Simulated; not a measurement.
Clean, relaxed (110) surface of Si, space group Fd-3m (No. 227) (top face towards +c; atoms held fixed, by place in the list: 1, 2, 3, 4, 5, 6, 7, 8):

```
CELL_PARAMETERS angstrom
7.66719 0.00000 0.00000
0.00000 5.42152 0.00000
0.00000 0.00000 22.75039
ATOMIC_POSITIONS crystal
Si 0.25000 0.00000 0.37362
Si 0.75000 0.00000 0.37362
Si 0.50000 0.25000 0.37362
Si 0.00000 0.25000 0.37362
Si 0.50000 0.50000 0.45787
Si 0.00000 0.50000 0.45787
Si 0.75000 0.75000 0.45787
Si 0.25000 0.75000 0.45787
Si 0.75000 0.00396 0.54250
Si 0.25000 0.00396 0.54250
Si 0.00000 0.24604 0.54250
Si 0.50000 0.24604 0.54250
Si 0.00000 0.50890 0.62203
Si 0.50000 0.50890 0.62203
Si 0.25000 0.74110 0.62203
Si 0.75000 0.74110 0.62203
```

Level of theory: DFT PBE+D3(BJ), scalar-relativistic, plane waves, PAW. Plane waves to 420 eV, a k mesh through Γ of 4×6×1 on the computed 16-atom cell and Gaussian smearing (0.05 eV); no spin polarisation. The cell repeats along c with a dipole correction in the vacuum.

The adsorption energy is E(slab + adsorbate) − E(slab) − E(free adsorbate, spin-polarised where open-shell). With the adsorbate the cell is lengthened along c to keep the vacuum.

Q: CO2 is put at the hollow (Si-Si-Si) at (0.00, 0.00) site, one adsorbate per 41.6 Å². What structure does it relax to?

A: E_ads = -0.65 eV. Contacts: O–Si 3.43 Å. Bonds within the adsorbate: O–C 1.17 Å, C–O 1.17 Å.

```yaml
crystal:
  lattice:
    - [7.66719, 0.00000, 0.00000]
    - [0.00000, 5.42152, 0.00000]
    - [0.00000, 0.00000, 25.79039]
  atoms:
    - { symbol: Si, position: [0.25000, 0.00000, 0.32958] }
    - { symbol: Si, position: [0.75000, 0.00000, 0.32958] }
    - { symbol: Si, position: [0.50000, 0.25000, 0.32958] }
    - { symbol: Si, position: [0.00000, 0.25000, 0.32958] }
    - { symbol: Si, position: [0.50000, 0.50000, 0.40390] }
    - { symbol: Si, position: [0.00000, 0.50000, 0.40390] }
    - { symbol: Si, position: [0.75000, 0.75000, 0.40390] }
    - { symbol: Si, position: [0.25000, 0.75000, 0.40390] }
    - { symbol: Si, position: [0.74800, 0.01432, 0.47625] }
    - { symbol: Si, position: [0.25165, 0.01428, 0.47625] }
    - { symbol: Si, position: [0.99983, 0.25559, 0.48064] }
    - { symbol: Si, position: [0.49979, 0.26393, 0.48165] }
    - { symbol: Si, position: [0.00018, 0.47882, 0.55900] }
    - { symbol: Si, position: [0.50011, 0.47186, 0.56271] }
    - { symbol: Si, position: [0.25374, 0.68075, 0.53187] }
    - { symbol: Si, position: [0.74656, 0.68066, 0.53187] }
    - { symbol: O, position: [0.14574, 0.99136, 0.64653] }
    - { symbol: C, position: [0.99305, 0.99378, 0.64514] }
    - { symbol: O, position: [0.84027, 0.99235, 0.64427] }
```

Each end is the local minimum or symmetric point that its start leads to. The slab is only 5.8 Å thick, so the energies aren't converged with thickness.

An atom lies near a switch of its D3 coefficient C6 between reference coordination numbers, so the dispersion energy changes steeply there and can make or shift the minimum.

Wall-clock times, where recorded: PBE+D3(BJ) cell relaxation (2 atoms), 4.2 s on 2 threads; PBE+D3(BJ) relaxation (5 runs, 3 to 19 atoms), 48 s to 20 min each on 1 to 4 threads. They ran on AMD EPYC 7R43 (Zen 3) or Arm Neoverse N1 (where recorded). Launch command of the longest: `dft run input.yaml --threads 4 --pin off --max-ram 10240MiB --backend cpu --events-out ev --progress --plain --runs-dir out`. The times give a sense of scale, and aren't a controlled comparison. Some hosts were shared, and the program was a development build.
